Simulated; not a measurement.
Crystal: YbSe.

```
Yb Se
1.0
     0.00000    2.93350    2.93350
     2.93350    0.00000    2.93350
     2.93350    2.93350    0.00000
Yb Se
1 1
Direct
  0.00000 0.00000 0.00000
  0.50000 0.50000 0.50000
```

Base run:

* Program: an electronic-structure code
* Functional: PBEsol
* Potentials or basis: built-in PAW
* Cutoff: 420 eV (not typed: the program's choice for these potentials)
* k mesh: 8 × 8 × 8
* Occupations: fermi-dirac, width 0.05 eV
* Spin: collinear spin, ferromagnetic start
* Starting moments: [1.0, 0.0] μB
* Hubbard terms: Yb f U = 8 eV

Its results: band gap on the k mesh 1.16 eV, indirect (least direct gap 1.89 eV); pressure -0.1 GPa; net moment 0.00 μB per cell.

Task: The run is repeated on the same cell with these changes: hubbard terms from Yb f U = 8 eV to Yb f U = 5 eV. What comes out?

Result: Band gap on the k mesh 0.62 eV, indirect (least direct gap 1.01 eV); pressure -0.8 GPa; net moment 0.00 μB per cell.

Caveats: the magnetic or orbital state may not be the lowest; spin-orbit coupling is left out, which moves the levels of the heavy elements; the PAW data sets come from PBE, with cores solved anew for the run's functional, which leaves a small shift of forces and pressure.

A k mesh can miss the band edges.

Time and hardware: of two timed runs behind this (inputs of 2 atoms), the shorter took 32 s of wall time and the longer 46 s, on 2 threads of Arm Neoverse V2. Launch command: `dft run input.yaml --threads 2 --pin off --max-ram 5632MiB --backend cpu --events-out ev --progress --plain --runs-dir out`. The hosts were shared, so the times are rough. The program was a development build.
